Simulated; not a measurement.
LaSiRu, space group P4/nmm, a charge-density difference against the sublattices

Computed with the Python package of the program (0.2.0).

Typed at the interpreter:
```pycon
>>> import warnings
>>> import dft
>>> import numpy as np
>>> vectors0 = np.array([
...     [4.211, 0.0, 0.0],
...     [0.0, 4.211, 0.0],
...     [0.0, 0.0, 7.078],
... ])
>>> sites = [
...     ("La", [0.5, 0.0, 0.679]),
...     ("La", [0.0, 0.5, 0.321]),
...     ("Si", [0.5, 0.0, 0.175]),
...     ("Si", [0.0, 0.5, 0.825]),
...     ("Ru", [0.0, 0.0, 0.0]),
...     ("Ru", [0.5, 0.5, 0.0]),
... ]
>>> def on_lattice(cell):
...     crystal = dft.Crystal(lattice=dft.Lattice.of(cell))
...     for symbol, position in sites:
...         crystal = crystal.atom(symbol, position)
...     return crystal
...
>>> warnings.simplefilter("ignore", dft.DeckWarning)
>>> def solve(crystal):
...     return (
...         crystal.calculation()
...         .functional(dft.Functional.PBESOL)
...         .occupations("fermi_dirac", width=0.05)
...         .basis(460, grid_basis="typed")
...         .kpoints(6, 6, 4)
...         .density()
...         .run(threads=1)
...     )
...
>>> whole = solve(on_lattice(vectors0))
>>> difference = whole.density().channels[0].density_e_per_ang3.copy()
>>> binding = whole.report["free_energy_ev"]
>>> for element in ["La", "Si", "Ru"]:
...     part = dft.Crystal(lattice=dft.Lattice.of(vectors0))
...     for symbol, position in sites:
...         if symbol == element:
...             part = part.atom(symbol, position)
...     alone = solve(part)
...     difference -= alone.density().channels[0].density_e_per_ang3
...     binding -= alone.report["free_energy_ev"]
...     print(f"{element} sublattice: {alone.report['n_electrons']:g} electrons, {alone.report['n_iterations']} iterations")
...
La sublattice: 22 electrons, 8 iterations
Si sublattice: 8 electrons, 6 iterations
Ru sublattice: 32 electrons, 7 iterations
>>> voxel = abs(np.linalg.det(vectors0)) / difference.size
>>> print(f"energy of the crystal less its unpolarised sublattices: {binding / len(sites):.4f} eV/atom")
energy of the crystal less its unpolarised sublattices: -3.8656 eV/atom
>>> print(f"net charge of the difference {difference.sum() * voxel:.5f} e, charge rearranged {0.5 * np.abs(difference).sum() * voxel:.3f} e")
net charge of the difference -0.00000 e, charge rearranged 1.647 e
>>> print(f"extremes {difference.min():.4f} and {difference.max():.4f} e/A^3")
extremes -0.3794 and 0.1781 e/A^3
>>> for (symbol, position) in sites:
...     index = tuple(int(round(p * n)) % n for p, n in zip(position, difference.shape))
...     print(f"  change of the pseudo-density at the grid point nearest {symbol}: {difference[index]:+.4f} e/A^3")
...
  change of the pseudo-density at the grid point nearest La: +0.0113 e/A^3
  change of the pseudo-density at the grid point nearest La: +0.0113 e/A^3
  change of the pseudo-density at the grid point nearest Si: -0.0268 e/A^3
  change of the pseudo-density at the grid point nearest Si: -0.0268 e/A^3
  change of the pseudo-density at the grid point nearest Ru: -0.0742 e/A^3
  change of the pseudo-density at the grid point nearest Ru: -0.0742 e/A^3
>>> profile = difference.mean(axis=(0, 1))
>>> print("planar mean along the third vector:", np.round(profile[:: max(len(profile) // 12, 1)], 4))
planar mean along the third vector: [-0.0315  0.0062  0.0254  0.0011 -0.001  -0.0053 -0.0201 -0.0135  0.0002
 -0.0036  0.013   0.0242 -0.0108]
```

What to keep in mind:
- For a metal this k-point mesh is coarse: on a finer one energies can move by several to tens of meV an atom and pressures by half a GPa or more, differences at one mesh by less.
- Densities and potentials on the grid are those of the valence electrons, and inside the cores they hang on the potentials used.
- The structure is a deposited one; some such entries were measured under pressure or heat, so a shift against it needn't be the functional's error alone.
- Charge moved counts every rearrangement, bonding and polarisation too, and is no transfer between atoms; the bare sublattices are artificial references. Values near the nuclei depend on the potentials.
- Run time: 9.2 s on 1 thread of Intel(R) Xeon(R) 6975P-C (Granite Rapids), on a shared host, peak memory 0.54 GiB.
